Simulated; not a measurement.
# Notes on NaSnN

```xyz
6
Lattice="1.6862 2.9206 0.0000 -1.6862 2.9206 0.0000 0.0000 0.0000 11.0287" Properties=species:S:1:pos:R:3 pbc="T T T"
Sn    0.0000    0.0000    0.0004
Sn    0.0000    0.0000    5.5148
Na   -0.0002    1.9472    2.7197
Na   -0.0002    3.8940    8.2340
N     0.0002    3.8940    1.0808
N     0.0002    1.9472    6.5951
```

Method: PBE, no spin polarisation; PAW, plane waves to 420 eV, 9×9×3 Γ-centred mesh, fermi-dirac occupations (width 0.1 eV), atoms fixed.

**Question.** Is the cell too large or too small?

**Answer.** The pressure is -0.5 GPa (compression positive), so with the atoms held at these fractions the cell is close to zero pressure.

**Question.** Describe some of the short contacts.

**Answer.** Sn–N at 2.23 Å: least valence density 0.55 e/Å³ and ELF 0.33 there. Na–N at 2.54 Å: least valence density 0.11 e/Å³ and ELF 0.02 there, a closed-shell (ionic or weak) contact. Both are smooth PAW fields, read partly inside the augmentation spheres.

**Question.** What is the formation energy?

**Answer.** -0.07 eV an atom against the elements' usual phases (free molecules for gases, crystals otherwise, with no correction for O₂ or N₂), so it is bound against them; other compounds may still compete. Relaxing would lower it.

**Question.** What is the character of the valence top and the conduction bottom?

**Answer.** Within 0.7 eV of the edges, the states project mainly on N p (46 %), Sn p (31 %) and Sn s (14 %) below the gap and on Sn p (32 %), N p (18 %) and N s (18 %) above it.

**Question.** Is there a gap, and of what kind?

**Answer.** The gap is 0.90 eV, indirect (the least direct gap found is 1.19 eV).

Origin: a database entry at a rescaled volume. Caveats: no spin-orbit coupling, which can shift this gap by tenths of an eV.

Time and hardware: the run behind this (6 atoms in its input) took 38 s (wall time) on one thread (processor not recorded). The program was a development build.
